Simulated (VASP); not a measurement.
# TaS2 (R3m) in VASP: further runs, part 2 of 2

VASP 6.6.1. Earlier steps stand in the parts before.

### Step 3. Relaxation of cell and atoms, PBE

This run uses another cell than the first one, of 22.79 Å³/atom, 1.120 times its volume.

Contents of INCAR:

```
PREC     = Accurate       # precision mode
ENCUT    = 600            # plane-wave cutoff, eV
EDIFF    = 1E-7           # SCF threshold, eV
ISMEAR   = 1              # smearing method
SIGMA    = 0.1            # smearing width, eV
LREAL    = F              # projectors in reciprocal space
LASPH    = T              # aspherical terms in the spheres
NELM     = 80             # most SCF steps
ALGO     = Normal         # electronic algorithm
ISIF     = 3              # what is computed and relaxed
LWAVE    = F              # write WAVECAR
LCHARG   = F              # write CHGCAR
GGA      = PE             # functional
IBRION   = 2              # ionic algorithm
NSW      = 90             # ionic steps
EDIFFG   = -0.005         # ionic threshold
```

Contents of KPOINTS:

```
Automatic mesh
0
Gamma
  15 15 13
```

Contents of POSCAR:

```
TaS2                                    
1.0
    1.6701968995      0.9642886295      7.0753842246
   -1.6701968995      0.9642886295      7.0753842246
   -0.0000000000     -1.9285772590      7.0753842246
  Ta              S             
     1     2
Direct
     0.8332304307080387    0.8332304307080387    0.8332304307080387
     0.4262481224949352    0.4262481224949352    0.4262481224949352
     0.5735214467970247    0.5735214467970247    0.5735214467970247
```

Potentials or basis: VASP PAW PBE potentials, release 64 (Ta_pv, S).

Command:

```console
$ cat potpaw_PBE.64/Ta_pv/POTCAR potpaw_PBE.64/S/POTCAR > POTCAR
$ mpirun -np 1 vasp_std > vasp.out
```

OUTCAR:

```text
PREC = Accurate
   ENCUT = 600
   EDIFF = 1E-7
   ISMEAR = 1
   LREAL = F
   LASPH = T
   NELM = 80
   ISIF = 3
   GGA = PE
   IBRION = 2
   NSW = 90
   EDIFFG = -0.005

 ion  position               nearest neighbor table
   1  0.833  0.833  0.833-   3 2.48   3 2.48   3 2.48   2 2.48   2 2.48   2 2.48
   2  0.426  0.426  0.426-   1 2.48   1 2.48   1 2.48
   3  0.574  0.574  0.574-   1 2.48   1 2.48   1 2.48

  LATTYP: Found a trigonal (rhomboedric) cell.
 ALAT       =     7.3335170396
 COS(alpha) =     0.8962613168

  Lattice vectors:

 A1 = (   1.6701968995,   0.9642886295,   7.0753842246)
 A2 = (  -1.6701968995,   0.9642886295,   7.0753842246)
 A3 = (   0.0000000000,  -1.9285772590,   7.0753842246)

Analysis of symmetry for initial positions (statically):
=====================================================================
 Subroutine PRICEL returns:
 Original cell was already a primitive cell.

 Routine SETGRP: Setting up the symmetry group for a
 trigonal (rhombohedral) supercell.

 Subroutine GETGRP returns: Found  6 space group operations
 (whereof  6 operations were pure point group operations)
 out of a pool of 12 trial point group operations.

The static configuration has the point symmetry C_3v.

Analysis of symmetry for dynamics (positions and initial velocities):
=====================================================================
 Subroutine PRICEL returns:
 Original cell was already a primitive cell.

 Routine SETGRP: Setting up the symmetry group for a
 trigonal (rhombohedral) supercell.

 Subroutine GETGRP returns: Found  6 space group operations
 (whereof  6 operations were pure point group operations)
 out of a pool of 12 trial point group operations.

The dynamic configuration has the point symmetry C_3v.

 Subroutine INISYM returns: Found  6 space group operations
 (whereof  6 operations are pure point group operations),
 and found     1 'primitive' translations

[... 153 lines left out ...]
  volume of cell :       68.37
 maximum number of plane-waves:      2309
   NGX = 29   NGY = 29   NGZ = 29

 number of electron      23.0000000 magnetization

 Free energy of the ion-electron system (eV)
  ---------------------------------------------------
  ext. energy  EPLUGINS =         0.00000000
  ---------------------------------------------------
  free energy    TOTEN  =       -23.22737139 eV

  energy without entropy =      -23.22747146  energy(sigma->0) =      -23.22740475

 E-fermi :   3.0890     XC(G=0):  -9.3588

 val. band max:        3.0884575960   @ k =   0.4667   0.2667   0.0000
 cond. band min:       3.0909855807   @ k =  -0.2667   0.2667   0.1538
 fundamental gap:      0.0025279847
 Fermi energy:         3.0890480303

 k-point     1 :       0.0000    0.0000    0.0000
  band No.  band energies     occupation
      1     -31.4645      2.00000
      2     -31.3578      2.00000
      3     -31.3578      2.00000
      4     -10.9094      2.00000
      5      -9.3115      2.00000
      6      -2.5999      2.00000
      7       0.6687      2.00000
      8       0.6687      2.00000
      9       1.7841      2.00000
     10       1.7841      2.00000
     11       2.0072      2.00000
     12       3.8962     -0.00000
     13       6.3294      0.00000
     14       6.3349      0.00000
[... 401 lines left out ...]
      2     -31.4380      2.00000
      3     -31.3782      2.00000
      4     -10.4955      2.00000
      5      -9.2003      2.00000
      6      -2.0779      2.00000
      7      -0.3818      2.00000
      8       0.6180      2.00000
      9       0.9993      2.00000
     10       1.0946      2.00000
     11       2.2361      2.00000
     12       3.5777     -0.00000
     13       5.9020      0.00000
     14       6.2438      0.00000
     15       6.4281      0.00000

 [... further k-points ...]

------------------------ aborting loop because EDIFF is reached ----------------------------------------

  FORCE on cell =-STRESS in cart. coord.  units (eV):
  Direction    XX          YY          ZZ          XY          YZ          ZX
  --------------------------------------------------------------------------------------
  -------------------------------------------------------------------------------------
  Total        0.0010181      0.0010181     -0.0106396      0.0000000     -0.0000000     -0.0000000
  in kB        0.0238577      0.0238577     -0.2493211      0.0000000     -0.0000000     -0.0000000
  external PRESSURE =      -0.0672019 kB  Pullay stress =       0.0000000 kB

 VOLUME and BASIS-vectors are now :
 -----------------------------------------------------------------------------
  energy-cutoff  :      600.00
  volume of cell :       68.37
      direct lattice vectors                 reciprocal lattice vectors
     1.670196900  0.964288630  7.075384225     0.299365901  0.172838984  0.047111694
    -1.670196900  0.964288630  7.075384225    -0.299365901  0.172838984  0.047111694
     0.000000000 -1.928577259  7.075384225     0.000000000 -0.345677967  0.047111694

 POSITION                                       TOTAL-FORCE (eV/Angst)
 -----------------------------------------------------------------------------------
      0.00000      0.00000     17.68628         0.000000     -0.000000     -0.003609
      0.00000      0.00000      9.04761         0.000000      0.000000     -0.000950
      0.00000      0.00000     12.17365         0.000000      0.000000      0.004558
 -----------------------------------------------------------------------------------
    total drift:                                0.000000      0.000000     -0.000053

  FREE ENERGIE OF THE ION-ELECTRON SYSTEM (eV)
  ---------------------------------------------------
  free  energy   TOTEN  =       -23.2273713923 eV

  energy  without entropy=      -23.2274714610  energy(sigma->0) =      -23.22740475

 reached required accuracy - stopping structural energy minimisation
```

OSZICAR:

```text
N       E                     dE             d eps       ncg     rms          rms(c)
DAV:   1     0.169709120239E+03    0.16971E+03   -0.12726E+04 23520   0.152E+03
DAV:   2    -0.161158711894E+02   -0.18582E+03   -0.18387E+03 29512   0.333E+02
DAV:   3    -0.247186759480E+02   -0.86028E+01   -0.85432E+01 32383   0.691E+01
DAV:   4    -0.248421466633E+02   -0.12347E+00   -0.12335E+00 31108   0.897E+00
DAV:   5    -0.248452654526E+02   -0.31188E-02   -0.31180E-02 33222   0.131E+00    0.187E+01
DAV:   6    -0.233550604350E+02    0.14902E+01   -0.75813E+00 28707   0.179E+01    0.101E+01
DAV:   7    -0.232405824033E+02    0.11448E+00   -0.76398E-01 28645   0.555E+00    0.414E+00
DAV:   8    -0.232290226604E+02    0.11560E-01   -0.13548E-01 30751   0.266E+00    0.784E-01
DAV:   9    -0.232274019107E+02    0.16207E-02   -0.83046E-03 29220   0.710E-01    0.429E-01
DAV:  10    -0.232272661282E+02    0.13578E-03   -0.31274E-03 31599   0.382E-01    0.106E-01
DAV:  11    -0.232273205727E+02   -0.54445E-04   -0.16434E-04 30114   0.969E-02    0.335E-02
DAV:  12    -0.232273679964E+02   -0.47424E-04   -0.71581E-05 27594   0.658E-02    0.300E-02
DAV:  13    -0.232273705776E+02   -0.25812E-05   -0.87159E-06 30653   0.238E-02    0.276E-03
DAV:  14    -0.232273713633E+02   -0.78570E-06   -0.13231E-06 29694   0.928E-03    0.313E-03
DAV:  15    -0.232273713923E+02   -0.29013E-07   -0.16690E-07 27443   0.323E-03
   1 F= -.23227371E+02 E0= -.23227405E+02  d E =-.232274E+02
```

CONTCAR:

```text
TaS2
   1.00000000000000
     1.6701968995000001    0.9642886295000000    7.0753842245999996
    -1.6701968995000001    0.9642886295000000    7.0753842245999996
     0.0000000000000000   -1.9285772590000001    7.0753842245999996
  Ta              S
     1     2
Direct
     0.8332304307080420    0.8332304307080420    0.8332304307080420
     0.4262481224949326    0.4262481224949326    0.4262481224949326
     0.5735214467970238    0.5735214467970238    0.5735214467970238

  0.00000000E+00  0.00000000E+00  0.00000000E+00
  0.00000000E+00  0.00000000E+00  0.00000000E+00
  0.00000000E+00  0.00000000E+00  0.00000000E+00
```

It took 34 min on 1 thread of Intel Xeon 6975P-C (Granite Rapids), shared host; peak memory 1.3 GiB.

Results:

- Free energy: -23.2274 eV
- Pressure after relaxing: 0.0 GPa
- Largest force after relaxing: 0.005 eV/Å
- Band gap on the k mesh: none (metal or under the smearing width)

Forces in eV/Å, atoms in the order of the input:
```
Ta   0.000  0.000 -0.004
S    0.000  0.000 -0.001
S    0.000  0.000  0.005
```

Final structure:
```
Ta S
1.0
     1.67020    0.96429    7.07538
    -1.67020    0.96429    7.07538
     0.00000   -1.92858    7.07538
Ta S
1 2
Cartesian
  0.0000 0.0000 17.6863
  0.0000 0.0000 9.0476
  0.0000 0.0000 12.1737
```

Levels at points of the mesh, in eV from the Fermi level:
```
           k point  band 9  band 10  band 11  band 12  band 13  band 14  band 15
(0.00, 0.00, 0.00)   -1.30    -1.30    -1.08     0.81     3.24     3.25     3.35
```

Caveat: the relaxation stopped at its first step, so nothing moved. The run has no spin-orbit coupling, so splittings on Ta are missing.
